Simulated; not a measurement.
ZrO2:

```
Zr O
1.0
     7.66609    0.00000    0.00000
     0.00000    3.44779    0.00000
     0.00000    0.00000    5.42584
Zr O
4 8
Direct
  0.16957 0.75000 0.85605
  0.66957 0.75000 0.64395
  0.33043 0.25000 0.35605
  0.83043 0.25000 0.14395
  0.89002 0.75000 0.89155
  0.64336 0.25000 0.86905
  0.14336 0.25000 0.63095
  0.39002 0.75000 0.60845
  0.60998 0.25000 0.39155
  0.85664 0.75000 0.36905
  0.35664 0.75000 0.13095
  0.10998 0.25000 0.10845
```

Measurements of this composition are mostly on another form, of space group No. 14.

* Program: an electronic-structure code
* Task: relaxation of cell and atoms
* Functional: PBE
* Potentials or basis: built-in PAW
* Cutoff: 420 eV (not typed: the program's choice for these potentials)
* k mesh: 4 × 8 × 5
* Occupations: fermi-dirac, width 0.05 eV
* Spin: no spin polarisation
* Hubbard terms: Zr d U = 6.2 eV

At the start: volume 11.95 Å³/atom.

**Question.** Where does the relaxation end?

**Answer.** It ends after 11 steps and the volume is 12.63 Å³/atom (+5.7 %); space group Pnma (No. 62, to 0.05 Å).

Step by step:
```csv
step,energy change (eV),largest force (eV/Å),volume (Å³)
1,0.0000,0.3003,143.41
2,-0.1912,0.2820,153.73
3,-0.2352,0.1948,151.41
4,-0.2423,0.1040,150.96
5,-0.2442,0.0331,151.18
6,-0.2453,0.0272,151.01
7,-0.2455,0.0017,151.05
8,-0.2862,0.0013,151.05
9,-0.2852,0.0037,151.51
10,-0.2850,0.0010,151.55
11,-0.2870,0.0009,151.55
```

Final structure:
```cif
data_structure
_symmetry_space_group_name_H-M 'P 1'
_symmetry_Int_Tables_number 1
_cell_length_a 7.8483
_cell_length_b 3.5112
_cell_length_c 5.4997
_cell_angle_alpha 90.000
_cell_angle_beta 90.000
_cell_angle_gamma 90.000
_cell_volume 151.55
loop_
_atom_site_label
_atom_site_type_symbol
_atom_site_fract_x
_atom_site_fract_y
_atom_site_fract_z
_atom_site_occupancy
Zr1 Zr 0.16534 0.75000 0.85059 1
Zr2 Zr 0.66534 0.75000 0.64941 1
Zr3 Zr 0.33466 0.25000 0.35059 1
Zr4 Zr 0.83466 0.25000 0.14941 1
O1 O 0.88992 0.75000 0.89752 1
O2 O 0.64733 0.25000 0.87400 1
O3 O 0.14733 0.25000 0.62600 1
O4 O 0.38992 0.75000 0.60248 1
O5 O 0.61008 0.25000 0.39752 1
O6 O 0.85267 0.75000 0.37400 1
O7 O 0.35267 0.75000 0.12600 1
O8 O 0.11008 0.25000 0.10248 1
```

Caveat: the plane-wave basis is chosen anew once the cell has moved, so the energies of steps on either side of that aren't comparable; the pressure holds a Pulay correction of +0.6 GPa for the finite cutoff.

Run time: the PBE+U cell relaxation behind this (12 atoms in its input) took 96 s (wall time) on 4 threads of Arm Neoverse V1, with a peak memory of 0.97 GiB. The command was `dft run input.yaml --threads 4 --pin off --max-ram 11264MiB --backend cpu --events-out ev --progress --plain --runs-dir out`. The host was shared with other jobs. The program was a development build.
